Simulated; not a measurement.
**Polymorphs and borrowed structures of Sc2S3**

Sc2S3 was placed in 6 structures, taken from a database of computed structures, borrowed from other compounds or built from prototypes, and relaxed with PBEsol and then r2SCAN+rVV10, symmetry kept. Energies are static, from a final single point; gaps are the least over its mesh and special points. Computed values for non-magnetic cells; some structures come from databases, others from prototypes and may be hypothetical.

| start | ends in | volume (Å³/atom) | energy, r2SCAN+rVV10 (meV/atom) | gap, r2SCAN+rVV10 (eV) | shaken (PBEsol) |
| --- | --- | --- | --- | --- | --- |
| La2O3 type (No. 164) | P-3m1 | 21.56 | 77 | 1.91 | returns (10 atoms) |
| K2S3 type (No. 36) | Cmc2_1 | 24.93 | 390 | 1.26 | not tested |
| K2Ga3 type (No. 139) | I4/mmm | 19.64 | 1850 | metal | not tested |
| Al2S3 type (No. 9) | Immm | 21.25 | 14 | 1.34 | not tested |
| Sb2Te3 type (No. 166) | R-3m | 21.29 | 73 | 1.97 | returns (10 atoms) |
| database cell C2/m (10 atoms) | C2/m | 20.97 | 0 | 1.23 | not tested |

Energies count from the lowest cell; the last column tells what a randomly displaced small cell does when relaxed without symmetry, which tests only the distortions that fit it.

Of the symmetric cells the lowest is the one started from database cell C2/m (10 atoms), which ends in C2/m (No. 12), 14 meV an atom below the next (Al2S3 type (No. 9)). Other structures, not tried here, could lie lower.

The cells in order of energy (the first three):
- database cell C2/m (10 atoms): C2/m, 20.97 Å³ an atom. Sc has 6 S at 2.55–2.60 Å; Sc has 6 S at 2.55–2.63 Å; Sc has 6 S at 2.57–2.58 Å; S has 4 Sc at 2.55–2.60 Å; S has 4 Sc at 2.56–2.63 Å.
- Al2S3 type (No. 9): Immm, 21.25 Å³ an atom. Sc has 6 S at 2.55–2.58 Å; S has 4 Sc at 2.55–2.57 Å; S has 4 Sc at 2.58 Å.
- Sb2Te3 type (No. 166): R-3m, 21.29 Å³ an atom. Around Sc lie 6 S at 2.47–2.73 Å; around S lie 3 Sc at 2.47 Å; around S lie 6 Sc at 2.73 Å.

The lowest symmetric cell:
```yaml
crystal:
  lattice:
    - [3.18615, -5.51278, 0.00130]
    - [3.18615, 5.51278, 0.00130]
    - [-2.12103, 0.00000, 5.96829]
  atoms:
    - { symbol: Sc, position: [0.33262, 0.66738, 0.50000] }
    - { symbol: Sc, position: [0.66738, 0.33262, 0.50000] }
    - { symbol: Sc, position: [0.00000, 0.00000, 0.50000] }
    - { symbol: Sc, position: [0.50000, 0.50000, 0.00000] }
    - { symbol: S, position: [0.58605, 0.91176, 0.25736] }
    - { symbol: S, position: [0.91176, 0.58605, 0.25736] }
    - { symbol: S, position: [0.25993, 0.25993, 0.25418] }
    - { symbol: S, position: [0.41395, 0.08824, 0.74264] }
    - { symbol: S, position: [0.74007, 0.74007, 0.74582] }
    - { symbol: S, position: [0.08824, 0.41395, 0.74264] }
```

Wall times with 5 to 10 atoms in the input: r2SCAN+rVV10 single point (6 runs), 20 to 55 s each; r2SCAN+rVV10 relaxation (6 runs), 54 s to 2.5 min each; PBEsol relaxation (8 runs), 16 s to 4.7 min each. They ran on 2 to 4 threads of various AMD EPYC and Arm Neoverse processors. Launch command of the longest: `dft run input.yaml --threads 4 --pin off --max-ram 4608MiB --backend cpu --events-out ev --progress --plain --runs-dir out`. This isn't a like-for-like benchmark. The hosts were shared, so the times are rough. The program was a development build.
